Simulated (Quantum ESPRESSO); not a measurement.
The system is CdTe.

```
Te Cd
1.0
     4.63327    0.00000    0.00000
    -2.31663    4.01253    0.00000
     0.00000    0.00000    7.60243
Te Cd
2 2
Direct
  0.66667 0.33333 0.87464
  0.33333 0.66667 0.37464
  0.66667 0.33333 0.50036
  0.33333 0.66667 0.00036
```

Measurements of this composition are mostly on another form, of space group No. 216.

Base run:

- Program: Quantum ESPRESSO 7.5
- Functional: PBEsol
- Potentials or basis: GBRV 1.5 PBEsol
- Cutoff: 612 eV
- Density cutoff: 4898 eV
- k mesh: 7 × 7 × 4
- Occupations: fermi-dirac, width 0.05 eV
- Spin: no spin polarisation

Its results: band gap on the k mesh 0.58 eV, direct; pressure -1.1 GPa; largest force 0.004 eV/Å.

Question: The run is repeated on the same cell with these changes: functional from PBEsol to LDA; potentials or basis from GBRV 1.5 PBEsol to GBRV 1.5 LDA. What comes out?

Answer: Band gap on the k mesh 0.43 eV, direct; pressure -2.5 GPa; largest force 0.007 eV/Å.

Caveats: spin-orbit coupling is left out, which moves the levels of the heavy elements; some levels on the path didn't converge (some runs).

Wall times with 4 atoms in the input: PBEsol single point, 42 s; LDA band structure, 2.2 min. They ran on 2 MPI ranks of Intel Xeon 6975P-C (Granite Rapids). The times give a sense of scale, and aren't a controlled comparison. The hosts were shared, so the times are rough.
